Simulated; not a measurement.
Input and command of a plane-wave DFT calculation:

```yaml
crystal:
  lattice:
    - [-0.0365775, 2.4385, 2.4385]
    - [2.4019225, 0.0, 2.4019225]
    - [2.4385, 2.4385, -0.0365775]
  atoms:
    - { symbol: "Y", position: [0.0, 0.0, 0.0] }
    - { symbol: "N", position: [0.5, 0.5, 0.5] }
basis:
  ecutwfc: 420
kpoints:
  mp_grid: { grid: [12, 12, 12] }
hamiltonian:
  xc: pbesol
scf:
  occupations: { method: gaussian, width: 0.03 }
output:
  forces: true
  stress: true
  eigenvalues: true
```

```bash
dft run input.yaml --threads 1 --pin off --max-ram 2560MiB --backend cpu --events-out ev --progress --plain --runs-dir out
```

Processor: Arm Neoverse V1, 1 thread, on a host shared with other jobs.

Estimate time, memory and problem size.

About 4.8 s on 1 thread of Arm Neoverse V1, on a shared host, peak memory 0.36 GiB. It solves 12 bands at 280 k points (the mesh reduced by symmetry) with about 545 plane waves, in 6 SCF iterations.
